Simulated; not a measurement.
Computed with an electronic-structure code, DFT PBEsol, scalar-relativistic, plane waves, PAW.

Settings: cutoff 420 eV, Γ-centred mesh 6×6×4 on the computed 3-atom cell, Gaussian smearing of 0.02 eV; no spin polarisation.

```
Mg Cl
1.0
     3.92455    0.02474    0.00000
     0.02474    3.88011    0.00000
     0.00000    0.00000    5.54555
Mg Cl
1 2
Cartesian
  1.9746 1.9524 -0.0449
  0.0124 1.9401 1.2650
  1.9623 0.0124 4.3255
```

Is this geometry at equilibrium? Which atom feels the largest force?

It isn't. Atom 3 (Cl) feels (0.00, 0.00, -0.82) eV/Å, 0.825 eV/Å in size.

Give all forces and the stress.

```tsv
atom	Fx	Fy	Fz
Mg1	0.000	0.000	0.726
Cl2	0.000	0.000	0.098
Cl3	0.000	0.000	-0.825
```
Stress (GPa, compression positive):
```
-0.22 -0.02  0.00
-0.02  3.52  0.00
 0.00  0.00  1.98
```

The cell holds layers, and where no dispersion correction was added their binding is poorly described.

This form isn't the usual stable structure of the compound.

Time and hardware: the PBEsol single point behind this (3 atoms in its input) needed 11 s (wall time) on one thread (processor not recorded). The command was `dft run input.yaml --threads 1 --pin off --max-ram 1331MiB --backend cpu --events-out ev --progress --plain --runs-dir out`. The program was a development build.
